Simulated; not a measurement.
# BaF$_{2}$ in the program, vacancy hop by nudged elastic band

The command:

```bash
dft run input.yaml --threads 4 --pin off --max-ram 8192MiB --backend cpu --events-out ev --progress --plain --runs-dir out
```

input.yaml:

```yaml
crystal:
  lattice:
    - [0.0, 6.260946, 6.260946]
    - [6.260946, 0.0, 6.260946]
    - [6.260946, 6.260946, 0.0]
  atoms:
    - { symbol: Ba, position: [0.00577891, 0.00138288, -5.657e-05] }
    - { symbol: F, position: [0.37565898, 0.37940406, 0.36978333] }
    - { symbol: Ba, position: [-2.858e-05, -0.00146551, 0.49868535] }
    - { symbol: F, position: [0.12258132, 0.11935986, 0.62902078] }
    - { symbol: F, position: [0.37868469, 0.36935717, 0.87721412] }
    - { symbol: Ba, position: [0.00377998, 0.50303988, -0.00183828] }
    - { symbol: F, position: [0.12735219, 0.62389226, 0.12282719] }
    - { symbol: F, position: [0.37676146, 0.87904125, 0.37274304] }
    - { symbol: Ba, position: [-0.00408756, 0.49952264, 0.49805142] }
    - { symbol: F, position: [0.12274652, 0.62341504, 0.62881368] }
    - { symbol: F, position: [0.37136108, 0.87632258, 0.87490092] }
    - { symbol: Ba, position: [0.50360364, -0.00032573, 0.00233539] }
    - { symbol: F, position: [0.62895303, 0.12188565, 0.12182571] }
    - { symbol: F, position: [0.87667889, 0.37460753, 0.37549425] }
    - { symbol: Ba, position: [0.4990788, -0.00428611, 0.50200912] }
    - { symbol: F, position: [0.62293668, 0.12233026, 0.62745697] }
    - { symbol: F, position: [0.87633196, 0.36915944, 0.87781898] }
    - { symbol: Ba, position: [0.50234982, 0.49953989, 0.00279382] }
    - { symbol: F, position: [0.62258163, 0.62504891, 0.12395293] }
    - { symbol: F, position: [0.87340176, 0.86986873, 0.37614692] }
    - { symbol: Ba, position: [0.49871114, 0.49930793, 0.50363787] }
    - { symbol: F, position: [0.62587177, 0.62100631, 0.62472912] }
    - { symbol: F, position: [0.87923709, 0.87613971, 0.87118851] }
kpoints:
  mp_grid: { grid: [2, 2, 2] }
magnetization:
  spin_polarized: false
scf:
  occupations: { method: fermi_dirac, width: 0.05 }
hamiltonian:
  pseudopotentials: { kind: paw }
  xc: pbe
basis:
  ecutwfc: 420
neb:
  images: 5
  relax_end_points: true
  climbing: true
  f_tol: 0.05
  max_iterations: 40
  order_check: false
  final_atoms:
    - { symbol: Ba, position: [0.00577891, 0.00138288, -5.657e-05] }
    - { symbol: F, position: [0.37565898, 0.37940406, 0.36978333] }
    - { symbol: Ba, position: [-2.858e-05, -0.00146551, 0.49868535] }
    - { symbol: F, position: [0.12258132, 0.11935986, 0.62902078] }
    - { symbol: F, position: [0.37868469, 0.36935717, 0.87721412] }
    - { symbol: Ba, position: [0.00377998, 0.50303988, -0.00183828] }
    - { symbol: F, position: [0.12735219, 0.62389226, 0.12282719] }
    - { symbol: F, position: [0.37676146, 0.87904125, 0.37274304] }
    - { symbol: Ba, position: [-0.00408756, 0.49952264, 0.49805142] }
    - { symbol: F, position: [0.12274652, 0.62341504, 0.62881368] }
    - { symbol: F, position: [0.37136108, 0.87632258, 0.87490092] }
    - { symbol: Ba, position: [0.50360364, -0.00032573, 0.00233539] }
    - { symbol: F, position: [0.62895303, 0.12188565, 0.12182571] }
    - { symbol: F, position: [0.87667889, 0.37460753, 0.37549425] }
    - { symbol: Ba, position: [0.4990788, -0.00428611, 0.50200912] }
    - { symbol: F, position: [0.62293668, 0.12233026, 0.62745697] }
    - { symbol: F, position: [0.87633196, 0.36915944, 0.87781898] }
    - { symbol: Ba, position: [0.50234982, 0.49953989, 0.00279382] }
    - { symbol: F, position: [0.62258163, 0.62504891, 0.12395293] }
    - { symbol: F, position: [1.12469425, 1.12022038, 0.12854793] }
    - { symbol: Ba, position: [0.49871114, 0.49930793, 0.50363787] }
    - { symbol: F, position: [0.62587177, 0.62100631, 0.62472912] }
    - { symbol: F, position: [0.87923709, 0.87613971, 0.87118851] }
```

Origin of the cell: a database entry, scaled a little.

The cell is 2×2×2 cells of BaF2 with one F taken out; atom 20 (F) hops into the empty site, 3.14 Å away before the end points are relaxed. All atoms were shaken by about 0.02 Å first.

Output (shortened):

```
Warning: neb: disabling space-group detection — the band's intermediate images generally break the endpoint symmetry, so no spatial operation reduces the k-mesh or symmetrises the density, ex […]
Pseudopotentials: kind: paw
Pseudopotential: Ba, paw, valence charge 10, recommended cutoff 420 eV (normal), Ba.paw
Pseudopotential: F, paw, valence charge 7, recommended cutoff 420 eV (normal), F.paw
Functional definition: PBE
  exchange = pbe_x(kappa = kappa, mu = beta*pi^2/3)
  correlation = pbe_c(beta = beta)
parallel-image band execution: 4 concurrent image workers
NEB image 0
Crystal: 23 atoms, lattice volume = 490.851 Å³
Basis set: ecut = 420 eV, 9577 PW (Γ), exchange–correlation on 120×120×120 points (8 copies of the dense FFT grid, shifted against one another)
Bands: 116, of which v1, the nominal top of the filled ones, is band 93 counted from 1 (92 counted from 0)
[… 6 lines left out …]
Initial density: superposition of atomic densities (neutral atoms: chi_scale 0, normalization atom), corrected by the library's trained network
Functional: x = pbe(κ = 0.804, μ = 0.219515), c = pbe(β = 0.066725)
SCF iter   1: F=—  HF=-59767.136893 eV  Δρ=4.25e-3  dr2=4.31e-1  defer=11
SCF iter   2: F=—  HF=-59766.998358 eV  Δρ=5.52e-3  dr2=1.98e-1  defer=124
SCF iter   3: F=—  HF=-59767.063278 eV  Δρ=8.42e-3  dr2=3.01e-1  defer=124
[… 11 lines left out …]
SCF iter  15: F=—  HF=-59767.009101 eV  Δρ=8.31e-6  dr2=3.36e-7  defer=121
SCF iter  16: F=—  HF=-59767.009101 eV  Δρ=4.03e-6  dr2=1.40e-7  defer=121
SCF iter  17: F=-59767.009101 eV  HF=-59767.009101 eV  Δρ=2.99e-6  dr2=7.33e-8
NEB iter   1: max|band force component| = 1.552e0 eV/Å  barrier→ = 1.2956 eV  barrier← = 1.2956 eV  Δτ_max = 0.2000 Å  (129 SCF iters)
NEB iter   2: max|band force component| = 1.206e0 eV/Å  barrier→ = 1.8155 eV  barrier← = 1.8155 eV  Δτ_max = 0.1774 Å  (77 SCF iters)
NEB iter   3: max|band force component| = 3.377e-1 eV/Å  barrier→ = 1.0630 eV  barrier← = 1.0630 eV  CI = image 3  Δτ_max = 0.1947 Å  (78 SCF iters)
NEB iter   4: max|band force component| = 1.261e0 eV/Å  barrier→ = 1.6472 eV  barrier← = 1.6472 eV  CI = image 3  Δτ_max = 0.1002 Å  (66 SCF iters)
NEB iter   5: max|band force component| = 4.212e-1 eV/Å  barrier→ = 1.0348 eV  barrier← = 1.0348 eV  CI = image 3  Δτ_max = 0.0383 Å  (62 SCF iters)
NEB iter   6: max|band force component| = 4.190e-2 eV/Å  barrier→ = 0.9653 eV  barrier← = 0.9653 eV  CI = image 3  Δτ_max = 0.0000 Å  (48 SCF iters)
--- NEB band (7 images, 6 band iterations, 460 SCF iterations, 87 more in tests of the images' electronic states and relaxations of end points) ---
  forward barrier  = 0.965302 eV
  backward barrier = 0.965304 eV
  lagrangian_above_aufbau_ev (what the smearing adds, to first order; not taken off the barriers): saddle image -0.030402 eV, end points -0.036338 and -0.036334 eV
  climbing image's point = of an order that was not read
  energies are F+E_penalty+E_count in eV, relative to image 0
  image     s (Å)  Δ vs image 0  max|band force component| (eV/Å)
      0    0.0000      0.000000                                 —
      1    0.5333      0.189936                          1.066e-2
      2    1.0668      0.644278                          2.368e-2
  *   3    1.6003      0.965302                          4.190e-2
      4    2.1337      0.644439                          2.369e-2
      5    2.6669      0.190230                          1.078e-2
      6    3.2000     -0.000002                                 —
```

The converged band:

| image | path over all atoms (Å) | ΔF (eV) | F x | y | z (Å) |
| --- | --- | --- | --- | --- | --- |
| 0 | 0.00 | 0.000 | 7.82 | 7.83 | 10.97 |
| 1 | 0.53 | 0.190 | 7.82 | 7.83 | 11.46 |
| 2 | 1.07 | 0.644 | 7.82 | 7.83 | 11.99 |
| 3 | 1.60 | 0.965 | 7.82 | 7.83 | 12.52 |
| 4 | 2.13 | 0.644 | 7.82 | 7.83 | 13.05 |
| 5 | 2.67 | 0.190 | 7.82 | 7.83 | 13.58 |
| 6 | 3.20 | 0.000 | 7.82 | 7.83 | 14.07 |

Highest image (3), forces in eV/Å:

```xyz
23
Lattice="0.000 6.261 6.261 6.261 0.000 6.261 6.261 6.261 0.000" Properties=species:S:1:pos:R:3:forces:R:3 pbc="T T T" image=3
Ba   -0.131   -0.119   -0.003   -0.023   -0.023    0.000
F     4.690    4.702    4.728    0.000    0.000   -0.012
Ba    3.249    3.261   -0.003    0.023    0.023    0.000
F     4.690    4.702    1.668    0.000    0.000   -0.042
F     7.820    7.832    4.645    0.000    0.000    0.017
Ba    3.143   -0.012    3.095    0.002   -0.002   -0.030
F     4.685    1.561    4.687   -0.007   -0.004   -0.002
F     7.831    4.707    7.829    0.004    0.007    0.002
Ba    6.237    3.155    3.160   -0.002    0.002    0.030
F     7.831    4.707    4.687    0.004    0.007   -0.002
F    10.946    7.822    7.829   -0.007   -0.004    0.002
Ba   -0.024    3.155    3.095   -0.002    0.002   -0.029
F     1.549    4.697    4.687   -0.004   -0.007   -0.002
F     4.695    7.843    7.829    0.007    0.004    0.002
Ba    3.143    6.249    3.160    0.002   -0.002    0.030
F     4.695    7.843    4.687    0.007    0.004   -0.002
F     7.810   10.958    7.829   -0.004   -0.007    0.002
Ba    3.118    3.130    6.258   -0.003   -0.003    0.000
F     4.690    4.702    7.788    0.000    0.000    0.012
F     7.820    7.832   12.519    0.000    0.000    0.000
Ba    6.262    6.273    6.258    0.003    0.003    0.000
F     7.820    7.832    7.870    0.000    0.000   -0.017
F    10.951   10.963   10.847    0.000    0.000    0.042
```

Barrier of this path: 0.97 eV forwards, 0.97 eV backwards, after 6 band iterations.

Caveats: no moments, though an odd count or open d shells may carry them; the k mesh is coarse if the cell is a metal; a small cell with a neutral vacancy and no spin, whose shape can make like sites unlike; the cell is held at a rescaled volume, and strain moves barriers; the hop was drawn among near neighbours and need not be the easiest path; few images and a loose tolerance, and neither the top nor the ends were tested for their order.

The run took 11 min on 4 threads of Arm Neoverse V1, with other jobs on the host, peak memory 3.1 GiB, from the program's own first density.
